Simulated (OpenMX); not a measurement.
# HfS2 (P-3m1) in OpenMX: further runs

Runs on HfS2. Level: PBE. Tasks: band structure, single point, equation of state.

All numbers are computed with OpenMX 3.8.5; they aren't measurements. Logs are shortened: lines on timing, memory, paths and dates and some standing lists are left out, and cuts for length are marked.

**What was measured.**

“Stress-Tuned Optical Transitions in Layered 1T-MX2 (M=Hf, Zr, Sn; X=S, Se) Crystals”, 2022, pmc:9565717 quotes, for a bulk crystal of HfS2: band gap 1.96 eV (indirect).

The runs below are set against these values where they give the same quantity.

### Step 1. The structure

Symmetry: P-3m1, No. 164, trigonal system. The conventional cell has a = 3.640 Å, b = 3.640 Å, c = 6.056 Å, α = 90.00°, β = 90.00°, γ = 120.00°. Hf (site symmetry -3m) has 6 S at 2.54 Å as nearest neighbours. S (site symmetry 3m) is surrounded by 3 Hf at 2.54 Å.

The cell is a database's computed one.

### Step 2. Band structure, PBE

The input, HfS2.dat:

```
System.CurrrentDirectory             ./
System.Name                          HfS2
DATA.PATH                            ./DFT_DATA13
level.of.stdout                      1
level.of.fileout                     0
Species.Number                       2
<Definition.of.Atomic.Species
  Hf  Hf7.0-s3p2d2           Hf_PBE13
  S   S7.0-s2p2d1            S_PBE13
Definition.of.Atomic.Species>

Atoms.Number                         3
Atoms.SpeciesAndCoordinates.Unit     FRAC
<Atoms.SpeciesAndCoordinates
    1  Hf    0.0000000000    0.0000000000    0.0000000000   6.000  6.000
    2  S     0.3333333333    0.6666666667    0.2360479500   3.000  3.000
    3  S     0.6666666667    0.3333333333    0.7639520500   3.000  3.000
Atoms.SpeciesAndCoordinates>

Atoms.UnitVectors.Unit               Ang
<Atoms.UnitVectors
     3.6396641800    0.0000000000    0.0000000000
    -1.8198320900    3.1520416411    0.0000000000
     0.0000000000    0.0000000000    6.0555624700
Atoms.UnitVectors>

scf.XcType                           GGA-PBE
scf.SpinPolarization                 off
scf.ElectronicTemperature            580.226
scf.energycutoff                     400.0
scf.maxIter                          100
scf.EigenvalueSolver                 band
scf.Kgrid                            9 9 5
scf.Mixing.Type                      rmm-diisk
scf.Init.Mixing.Weight               0.05
scf.Min.Mixing.Weight                0.001
scf.Max.Mixing.Weight                0.3
scf.Mixing.History                   25
scf.Mixing.StartPulay                8
scf.criterion                        1.0e-8
scf.stress.tensor                    on
MD.Type                              nomd
Band.dispersion                      on
Band.Nkpath                          9
<Band.kpath
   17   0.000000  0.000000  0.000000    0.500000  0.000000  0.000000  G M
   10   0.500000  0.000000  0.000000    0.333333  0.333333  0.000000  M K
   20   0.333333  0.333333  0.000000    0.000000  0.000000  0.000000  K G
    9   0.000000  0.000000  0.000000    0.000000  0.000000  0.500000  G A
   17   0.000000  0.000000  0.500000    0.500000  0.000000  0.500000  A L
   10   0.500000  0.000000  0.500000    0.333333  0.333333  0.500000  L H
   20   0.333333  0.333333  0.500000    0.000000  0.000000  0.500000  H A
    9   0.500000  0.000000  0.500000    0.500000  0.000000  0.000000  L M
    9   0.333333  0.333333  0.000000    0.333333  0.333333  0.500000  K H
Band.kpath>
```

Potentials or basis: OpenMX 2013 PBE set, Hf7.0-s3p2d2, S7.0-s2p2d1, grid cutoff 400 Ry.

Launch:

```
openmx HfS2.dat -nt 1 > HfS2.std
```

HfS2.out:

```text
Required cutoff energy (Ryd) for 3D-grids = 400.0000
      Used cutoff energy (Ryd) for 3D-grids = 360.5149, 360.5149, 390.7132
  Num. of grids of a-, b-, and c-axes = 36, 36, 72

  Num.Grid1.    36
  Num.Grid2.    36
  Num.Grid3.    72

  Cell_Volume =    468.817977367583 (Bohr^3)
  GridVol     =      0.005024198146 (Bohr^3)
  Cell vectors (bohr) of the grid cell (gtv)
    gtv_a =  0.191054666407,  0.000000000000,  0.000000000000
    gtv_b = -0.095527333203,  0.165458194619,  0.000000000000
    gtv_c =  0.000000000000,  0.000000000000,  0.158935469098
    |gtv_a| =  0.191054666407
    |gtv_b| =  0.191054666406
    |gtv_c| =  0.158935469098

***********************************************************

***********************************************************
                  SCF history at MD= 1
***********************************************************

   SCF=   1  NormRD=  1.000000000000  Uele= -19.179278338172
   SCF=   2  NormRD=  1.377276325465  Uele= -19.240262963965
   SCF=   3  NormRD=  1.334117231435  Uele= -19.250025472903
   SCF=   4  NormRD=  0.661120444273  Uele= -19.408450651101
   SCF=   5  NormRD=  0.364483688867  Uele= -19.469114065914
   SCF=   6  NormRD=  0.238279310552  Uele= -19.482037095872
   SCF=   7  NormRD=  0.166035205541  Uele= -19.483185425955
   SCF=   8  NormRD=  0.118357996733  Uele= -19.482263074085
   SCF=   9  NormRD=  0.009134452575  Uele= -19.479228626176
   SCF=  10  NormRD=  0.002977224378  Uele= -19.478053145462
   SCF=  11  NormRD=  0.002694634189  Uele= -19.475696689350
   SCF=  12  NormRD=  0.000085791600  Uele= -19.476507487815
   SCF=  13  NormRD=  0.000004181904  Uele= -19.476478211176
   SCF=  14  NormRD=  0.000000944246  Uele= -19.476478566532
   SCF=  15  NormRD=  0.000000194655  Uele= -19.476478506849
   SCF=  16  NormRD=  0.000000012298  Uele= -19.476478466787
   SCF=  17  NormRD=  0.000000000876  Uele= -19.476478467897

***********************************************************
        Total energy (Hartree) at MD = 1
***********************************************************

  Uele.        -19.476478467897

  Ukin.         22.438766056021
  UH0.        -820.542455518895
  UH1.           0.027851804364
  Una.         -28.180788696787
  Unl.           1.541929648876
  Uxc0.         -8.541066142911
  Uxc1.         -8.541066142911
  Ucore.       766.757613416391
  Uhub.          0.000000000000
  Ucs.           0.000000000000
  Uzs.           0.000000000000
  Uzo.           0.000000000000
  Uef.           0.000000000000
  UvdW           0.000000000000
  Utot.        -75.039215575852

  Note:
[... 19 lines left out ...]
  (see also PRB 72, 045121(2005) for the energy contributions)

  Chemical potential (Hartree)      -0.201319670741

***********************************************************
           Eigenvalues (Hartree) of SCF KS-eq.
***********************************************************

   Chemical Potential (Hatree) =  -0.20131967074121
   Number of States            =  24.00000000000000
   Eigenvalues
              Up-spin           Down-spin

   kloop=0
   k1=  -0.44444 k2=  -0.44445 k3=  -0.40000

    1   -2.50939520645270  -2.50939520645270
    2   -1.35306684345583  -1.35306684345583
    3   -1.34891622675277  -1.34891622675277
    4   -1.34854958003856  -1.34854958003856
    5   -0.65466696067565  -0.65466696067565
    6   -0.63692632167487  -0.63692632167487
[... 10 lines left out ...]
   17    0.03008798068379   0.03008798068379
   18    0.04891110329011   0.04891110329011
   [... 27 higher levels ...]

   kloop=1
   k1=  -0.44444 k2=  -0.44445 k3=  -0.20000

    1   -2.50939463068367  -2.50939463068367
    2   -1.35306483564848  -1.35306483564848
    3   -1.34891331474135  -1.34891331474135
    4   -1.34855265979118  -1.34855265979118
    5   -0.65364653923612  -0.65364653923612
    6   -0.63824011794600  -0.63824011794600
[... 10 lines left out ...]
   17    0.02196158030377   0.02196158030377
   18    0.06174103267944   0.06174103267944
   [... 27 higher levels ...]

   [... 200 further k-points ...]

   kloop=202
   k1=   0.00000 k2=  -0.00000 k3=   0.00000

    1   -2.50969571473611  -2.50969571473611
    2   -1.35028354198282  -1.35028354198282
    3   -1.34647978771690  -1.34647978771690
    4   -1.34647279889297  -1.34647279889297
    5   -0.70037798982121  -0.70037798982121
    6   -0.63902362845669  -0.63902362845669
[... 10 lines left out ...]
   17   -0.01862842544907  -0.01862842544907
   18   -0.00319609956615  -0.00319609956615
   [... 27 higher levels ...]

***********************************************************
                   Mulliken populations
***********************************************************

  Total spin moment (muB)   0.000000000

                    Up spin      Down spin     Sum           Diff
      1   Hf      5.617210751  5.617210751  11.234421502   0.000000000
      2    S      3.191394624  3.191394624   6.382789249   0.000000000
      3    S      3.191394624  3.191394624   6.382789249   0.000000000

 Sum of MulP: up   =    12.00000 down          =    12.00000
              total=    24.00000 ideal(neutral)=    24.00000

  Decomposed Mulliken populations

    1   Hf          Up spin      Down spin     Sum           Diff
            multiple
  s           0    0.998955888  0.998955888   1.997911775   0.000000000
   sum over m      0.998955888  0.998955888   1.997911775   0.000000000
  s           1    0.218366346  0.218366346   0.436732692   0.000000000
   sum over m      0.218366346  0.218366346   0.436732692   0.000000000
  s           2    0.007623762  0.007623762   0.015247525   0.000000000
   sum over m      0.007623762  0.007623762   0.015247525   0.000000000
   sum over m+mul  1.224945996  1.224945996   2.449891992   0.000000000
  px          0    0.995763388  0.995763388   1.991526777   0.000000000
  py          0    0.995788591  0.995788591   1.991577182   0.000000000
  pz          0    0.995532867  0.995532867   1.991065733   0.000000000
   sum over m      2.987084846  2.987084846   5.974169692   0.000000000
  px          1    0.104305685  0.104305685   0.208611370   0.000000000
  py          1    0.104342716  0.104342716   0.208685431   0.000000000
  pz          1    0.106804273  0.106804273   0.213608547   0.000000000
   sum over m      0.315452674  0.315452674   0.630905348   0.000000000
   sum over m+mul  3.302537520  3.302537520   6.605075040   0.000000000
  d3z^2-r^2   0    0.157641043  0.157641043   0.315282085   0.000000000
  dx^2-y^2    0    0.219829465  0.219829465   0.439658931   0.000000000
  dxy         0    0.220453139  0.220453139   0.440906277   0.000000000
  dxz         0    0.259840332  0.259840332   0.519680663   0.000000000
  dyz         0    0.259845782  0.259845782   0.519691563   0.000000000
   sum over m      1.117609760  1.117609760   2.235219520   0.000000000
  d3z^2-r^2   1   -0.011841945 -0.011841945  -0.023683890   0.000000000
  dx^2-y^2    1   -0.007559127 -0.007559127  -0.015118255   0.000000000
  dxy         1   -0.007566842 -0.007566842  -0.015133685   0.000000000
  dxz         1   -0.000457569 -0.000457569  -0.000915138   0.000000000
  dyz         1   -0.000457041 -0.000457041  -0.000914082   0.000000000
   sum over m     -0.027882525 -0.027882525  -0.055765050   0.000000000
   sum over m+mul  1.089727235  1.089727235   2.179454470   0.000000000

    2    S          Up spin      Down spin     Sum           Diff
            multiple
  s           0    0.926151401  0.926151401   1.852302802   0.000000000
   sum over m      0.926151401  0.926151401   1.852302802   0.000000000
  s           1    0.005148465  0.005148465   0.010296930   0.000000000
   sum over m      0.005148465  0.005148465   0.010296930   0.000000000
   sum over m+mul  0.931299866  0.931299866   1.862599732   0.000000000
  px          0    0.726294478  0.726294478   1.452588956   0.000000000
  py          0    0.726358167  0.726358167   1.452716333   0.000000000
  pz          0    0.742874241  0.742874241   1.485748481   0.000000000
   sum over m      2.195526885  2.195526885   4.391053770   0.000000000
  px          1    0.004656974  0.004656974   0.009313949   0.000000000
  py          1    0.004649950  0.004649950   0.009299901   0.000000000
  pz          1    0.009139194  0.009139194   0.018278389   0.000000000
   sum over m      0.018446119  0.018446119   0.036892238   0.000000000
   sum over m+mul  2.213973004  2.213973004   4.427946008   0.000000000
  d3z^2-r^2   0    0.010797389  0.010797389   0.021594778   0.000000000
  dx^2-y^2    0    0.007229003  0.007229003   0.014458006   0.000000000
  dxy         0    0.007236219  0.007236219   0.014472438   0.000000000
  dxz         0    0.010435588  0.010435588   0.020871176   0.000000000
  dyz         0    0.010423555  0.010423555   0.020847110   0.000000000
   sum over m      0.046121754  0.046121754   0.092243509   0.000000000
   sum over m+mul  0.046121754  0.046121754   0.092243509   0.000000000

    3    S          Up spin      Down spin     Sum           Diff
            multiple
  s           0    0.926151401  0.926151401   1.852302802   0.000000000
   sum over m      0.926151401  0.926151401   1.852302802   0.000000000
  s           1    0.005148465  0.005148465   0.010296930   0.000000000
   sum over m      0.005148465  0.005148465   0.010296930   0.000000000
   sum over m+mul  0.931299866  0.931299866   1.862599732   0.000000000
  px          0    0.726294478  0.726294478   1.452588956   0.000000000
  py          0    0.726358167  0.726358167   1.452716333   0.000000000
  pz          0    0.742874241  0.742874241   1.485748481   0.000000000
   sum over m      2.195526885  2.195526885   4.391053770   0.000000000
  px          1    0.004656974  0.004656974   0.009313949   0.000000000
  py          1    0.004649950  0.004649950   0.009299901   0.000000000
  pz          1    0.009139194  0.009139194   0.018278389   0.000000000
   sum over m      0.018446119  0.018446119   0.036892238   0.000000000
   sum over m+mul  2.213973004  2.213973004   4.427946008   0.000000000
  d3z^2-r^2   0    0.010797389  0.010797389   0.021594778   0.000000000
  dx^2-y^2    0    0.007229003  0.007229003   0.014458006   0.000000000
  dxy         0    0.007236219  0.007236219   0.014472438   0.000000000
  dxz         0    0.010435588  0.010435588   0.020871176   0.000000000
  dyz         0    0.010423555  0.010423555   0.020847110   0.000000000
   sum over m      0.046121754  0.046121754   0.092243509   0.000000000
   sum over m+mul  0.046121754  0.046121754   0.092243509   0.000000000

***********************************************************
       xyz-coordinates (Ang) and forces (Hartree/Bohr)
***********************************************************

<coordinates.forces
  3
    1    Hf     0.00000   0.00000   0.00000   0.000000000079  0.000000000000  0.000000000000
    2     S    -0.00000   2.10136   1.42940   0.000109320400 -0.000013747619  0.010644403382
    3     S     1.81983   1.05068   4.62616  -0.000109320478  0.000013747619 -0.010644403382
coordinates.forces>

***********************************************************
       Fractional coordinates of the final structure
***********************************************************

     1     Hf     0.00000000000000   0.00000000000000   0.00000000000000
     2      S     0.33333333330000   0.66666666670000   0.23604795000000
     3      S     0.66666666670000   0.33333333330000   0.76395205000000
```

It took 76 s on 1 thread of Arm Neoverse V1, shared host; peak memory 0.68 GiB.

What came out:

| Quantity | Value |
| --- | --- |
| Free energy | -2041.9211 eV |
| Pressure | 3.2 GPa |
| Largest force | 0.547 eV/Å |
| Band gap on the k mesh | 1.10 eV, indirect (least direct gap 1.87 eV) |
| Band gap along the path | 1.07 eV, indirect (least direct gap 1.89 eV) |
| Mulliken charges | Hf +0.77; S -0.38 e |

Forces on the atoms (eV/Å):
```
Hf   0.000  0.000  0.000
S    0.006 -0.001  0.547
S   -0.006  0.001 -0.547
```

Levels at the corners of the path, in eV from the valence-band top:
| point | band 10 | band 11 | band 12 | band 13 | band 14 | band 15 |
| --- | --- | --- | --- | --- | --- | --- |
| Γ | -0.06 | -0.03 | -0.03 | 1.88 | 1.89 | 2.60 |
| M | -2.45 | -1.73 | -1.26 | 1.22 | 3.87 | 3.93 |
| K | -2.06 | -2.06 | -1.66 | 2.51 | 3.62 | 3.63 |
| Γ | -0.06 | -0.03 | -0.03 | 1.88 | 1.89 | 2.60 |
| A | -1.58 | -0.12 | -0.12 | 1.84 | 1.85 | 2.86 |
| L | -2.34 | -1.09 | -0.90 | 1.07 | 3.87 | 3.96 |
| H | -2.06 | -1.80 | -1.80 | 2.65 | 3.36 | 3.37 |
| A|L | -1.58 | -0.12 | -0.12 | 1.84 | 1.85 | 2.86 |
| M|K | -2.45 | -1.73 | -1.26 | 1.22 | 3.87 | 3.93 |
| H | -2.06 | -1.80 | -1.80 | 2.65 | 3.36 | 3.37 |

Caveat: Mulliken charges move with the basis; spin-orbit coupling is left out, which moves the levels of the heavy elements; this functional lacks dispersion, which binds the layers, so the pressure and a relaxed spacing across them are unreliable; the basis of atomic orbitals isn't converged, which shifts pressures, moduli and gaps.

### Step 3. Single point, PBE, 23.16 Å³/atom

Changes to HfS2.dat since step 2:

```diff
@@ -40,16 +40,2 @@
 scf.criterion                        1.0e-8
-scf.stress.tensor                    on
 MD.Type                              nomd
-Band.dispersion                      on
-Band.Nkpath                          9
-<Band.kpath
-   17   0.000000  0.000000  0.000000    0.500000  0.000000  0.000000  G M
-   10   0.500000  0.000000  0.000000    0.333333  0.333333  0.000000  M K
-   20   0.333333  0.333333  0.000000    0.000000  0.000000  0.000000  K G
-    9   0.000000  0.000000  0.000000    0.000000  0.000000  0.500000  G A
-   17   0.000000  0.000000  0.500000    0.500000  0.000000  0.500000  A L
-   10   0.500000  0.000000  0.500000    0.333333  0.333333  0.500000  L H
-   20   0.333333  0.333333  0.500000    0.000000  0.000000  0.500000  H A
-    9   0.500000  0.000000  0.500000    0.500000  0.000000  0.000000  L M
-    9   0.333333  0.333333  0.000000    0.333333  0.333333  0.500000  K H
-Band.kpath>
```

Potentials or basis: OpenMX 2013 PBE set, Hf7.0-s3p2d2, S7.0-s2p2d1, fixed grid of 36 × 36 × 72 points.

Launch:

```
openmx HfS2.dat -nt 1 > HfS2.std
```

Wall time 68 s (1 thread of Arm Neoverse V1, shared host); peak memory 0.69 GiB.

It converged, with:

| Property | Result |
| --- | --- |
| Free energy | -2041.9211 eV |
| Largest force | 0.547 eV/Å |
| Band gap on the k mesh | 1.10 eV, indirect (least direct gap 1.87 eV) |
| Mulliken charges | Hf +0.77; S -0.38 e |

Caveat: Mulliken charges move with the basis; spin-orbit coupling is left out, which moves the levels of the heavy elements; an odd mesh through Γ misses points on the zone boundary, where band edges often lie; this functional lacks dispersion, which binds the layers, so the pressure and a relaxed spacing across them are unreliable; the basis of atomic orbitals isn't converged, which shifts pressures, moduli and gaps.

### Step 4. Single point, PBE, 22.69 Å³/atom (volume scaled by 0.98)

Changes to HfS2.dat since step 3:

```diff
@@ -21,5 +21,5 @@
 <Atoms.UnitVectors
-     3.6396641800    0.0000000000    0.0000000000
-    -1.8198320900    3.1520416411    0.0000000000
-     0.0000000000    0.0000000000    6.0555624700
+     3.6152361676    0.0000000000    0.0000000000
+    -1.8076180838    3.1308863618    0.0000000000
+     0.0000000000    0.0000000000    6.0149198866
 Atoms.UnitVectors>
@@ -29,3 +29,2 @@
 scf.ElectronicTemperature            580.226
-scf.energycutoff                     400.0
 scf.maxIter                          100
@@ -41 +40,3 @@
 MD.Type                              nomd
+scf.Ngrid                            36 36 72
+scf.energycutoff                     400.0
```

Launch:

```
openmx HfS2.dat -nt 1 > HfS2.std
```

It took 66 s on 1 thread of Arm Neoverse V1, shared host; peak memory 0.68 GiB.

It converged, with:

* Free energy: -2041.8845 eV
* Largest force: 0.819 eV/Å
* Band gap on the k mesh: 1.08 eV, indirect (least direct gap 1.87 eV)
* Mulliken charges: Hf +0.76; S -0.38 e

Caveat: Mulliken charges move with the basis; spin-orbit coupling is left out, which moves the levels of the heavy elements; an odd mesh through Γ misses points on the zone boundary, where band edges often lie; this functional lacks dispersion, which binds the layers, so the pressure and a relaxed spacing across them are unreliable; the basis of atomic orbitals isn't converged, which shifts pressures, moduli and gaps.

### Step 5. Single point, PBE, 23.62 Å³/atom (volume scaled by 1.02)

Changes to HfS2.dat since step 4:

```diff
@@ -21,5 +21,5 @@
 <Atoms.UnitVectors
-     3.6152361676    0.0000000000    0.0000000000
-    -1.8076180838    3.1308863618    0.0000000000
-     0.0000000000    0.0000000000    6.0149198866
+     3.6637686188    0.0000000000    0.0000000000
+    -1.8318843094    3.1729166974    0.0000000000
+     0.0000000000    0.0000000000    6.0956667015
 Atoms.UnitVectors>
```

Launch:

```
openmx HfS2.dat -nt 1 > HfS2.std
```

Run time: 65 s. Hardware: 1 thread of Arm Neoverse V1, shared host; peak memory 0.68 GiB.

Results (log left out):

```yaml
Free_energy: -2041.9400 eV
Largest_force: 0.295 eV/Å
Band_gap_on_the_k_mesh: 1.12 eV, indirect (least direct gap 1.88 eV)
Mulliken_charges: Hf +0.77; S -0.38 e
```

Caveat: Mulliken charges move with the basis; spin-orbit coupling is left out, which moves the levels of the heavy elements; an odd mesh through Γ misses points on the zone boundary, where band edges often lie; this functional lacks dispersion, which binds the layers, so the pressure and a relaxed spacing across them are unreliable; the basis of atomic orbitals isn't converged, which shifts pressures, moduli and gaps.

[end of part 1 of 2]
